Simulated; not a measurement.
Bi2Se3 (Paraguanajuatite):

```
Bi Se
1.0
     2.07150    1.19598    9.54533
    -2.07150    1.19598    9.54533
     0.00000   -2.39196    9.54533
Bi Se
2 3
Direct
  0.59920 0.59920 0.59920
  0.40080 0.40080 0.40080
  0.78830 0.78830 0.78830
  0.21170 0.21170 0.21170
  0.00000 0.00000 0.00000
```

- Program: an electronic-structure code
- Task: relaxation of cell and atoms
- Functional: BLYP
- Potentials or basis: built-in PAW
- Cutoff: 420 eV (not typed: the program's choice for these potentials)
- k mesh: 8 × 8 × 8
- Occupations: fermi-dirac, width 0.05 eV
- Spin: no spin polarisation

At the start: volume 28.38 Å³/atom.

Q: Where does the relaxation end?

A: It ends after 22 steps and the volume is 43.29 Å³/atom (+52.6 %); space group R-3m (No. 166, to 0.05 Å).

Step by step:
```csv
step,energy change (eV),largest force (eV/Å),volume (Å³)
1,0.0000,0.3054,141.89
2,-0.2621,0.5012,162.79
3,-0.3250,0.0555,162.89
4,-0.3521,0.0110,165.54
5,-0.3744,0.0074,170.59
6,-0.3755,0.0943,175.38
7,-0.3779,0.0115,175.04
8,-0.3779,0.0026,175.27
9,-0.3897,0.0018,175.27
10,-0.3945,0.0070,178.73
11,-0.4014,0.0173,185.92
12,-0.4032,0.0298,188.52
13,-0.4056,0.0361,196.79
14,-0.4059,0.0061,196.86
15,-0.4105,0.0056,196.86
16,-0.4118,0.0036,200.45
17,-0.4132,0.0104,205.95
18,-0.4141,0.0186,213.33
19,-0.4139,0.0064,217.67
20,-0.4141,0.0076,216.12
21,-0.4141,0.0019,216.46
22,-0.4168,0.0017,216.46
```

Final structure:
```
Bi Se
1.0
     2.14694    1.23954   13.55634
    -2.14694    1.23954   13.55634
     0.00000   -2.47908   13.55634
Bi Se
2 3
Direct
  0.61763 0.61763 0.61763
  0.38237 0.38237 0.38237
  0.75386 0.75386 0.75386
  0.24614 0.24614 0.24614
  0.00000 0.00000 0.00000
```

Caveat: the volume moved by over 15 %; the plane-wave basis is chosen anew once the cell has moved, so the energies of steps on either side of that aren't comparable; the volume moved by +53 % from the deposited cell, more than functionals usually miss; the PAW data sets come from PBE, with cores solved anew for the run's functional, which leaves a small shift of forces and pressure.

Run time: the BLYP cell relaxation behind this (5 atoms in its input) took 4.3 min of wall time on 2 threads of AMD EPYC 7B13 (Zen 3), with a peak memory of 0.87 GiB. The command was `dft run input.yaml --threads 2 --pin off --max-ram 5120MiB --backend cpu --events-out ev --progress --plain --runs-dir out`. The host was shared with other jobs. The program was a development build.
